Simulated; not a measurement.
**Deforming LaP**

```xyz
2
Lattice="0.0000 3.0333 3.0333 3.0333 0.0000 3.0333 3.0333 3.0333 0.0000" Properties=species:S:1:pos:R:3 pbc="T T T"
La    0.0000    0.0000    0.0000
P     3.0333    3.0333    3.0333
```

Atom numbers follow the list: La1, P2.

The conventional cell has a = 6.067 Å, b = 6.067 Å, c = 6.067 Å, α = 90.00°, β = 90.00°, γ = 90.00°. Around La (atom 1) lie 6 P at 3.03 Å. P (atom 2) is surrounded by 6 La at 3.03 Å.

Structure from Materials Project entry mp-2384 (possibly hypothetical), not relaxed further.

No spin–orbit coupling, which matters for the heavy atoms here.

Theory: DFT, r2SCAN, all-electron LAPW, scalar-relativistic.

Numerical set-up: a Γ-centred 12×12×12 k mesh, Fermi–Dirac smearing of 0.05 eV, basis error target 1 meV/atom, no spin polarisation.

The unchanged cell is at 0.19 GPa, so energy changes include a term −P ΔV where the volume moves.

x, y and z are the Cartesian axes of the cell as listed; fractional coordinates follow a strain, and an engineering shear is twice the off-diagonal strain component.

(1) With this change (equal xy, yz and zx engineering shear strains of +4 %), what becomes of the energy and stress?

(2) With this change (z strained by +4 % at fixed volume), what becomes of the energy and stress?

(3) With this change (atom 2 (P) moved by (0.2000, 0.0000, 0.0000) Å), what becomes of the energy and stress and forces?

(4) What force constant does this one finite step give for P2 along its displacement (all its periodic images move with it)?

Answers

(1) Energy change +16 meV/atom; stress change (xx, yy, zz, yz, xz, xy) -0.05, -0.05, -0.05, -1.60, -1.60, -1.60 GPa, compression positive.

(2) Energy change +27 meV/atom; stress change (xx, yy, zz, yz, xz, xy) 3.13, 3.13, -4.44, 0.00, 0.00, 0.00 GPa, compression positive.

(3) Energy change +29 meV/atom; stress change (xx, yy, zz, yz, xz, xy) 2.60, -0.39, -0.39, 0.00, 0.00, 0.00 GPa, compression positive; change of the force on P2 (-0.677, 0.000, 0.000) eV/Å.

(4) k = −ΔF·u/|u|² = 3.38 eV/Å², so the force pulls the atom back.

Time and hardware: 4 timed runs behind this (inputs of 2 atoms) needed 14 to 55 s of wall time each, on one thread of Arm Neoverse V1 (where recorded). Launch command of the longest: `dft run input.yaml --threads 1 --pin off --max-ram 2048MiB --backend cpu --events-out ev --progress --plain --runs-dir out`. Some hosts were shared with other jobs. The program was a development build.
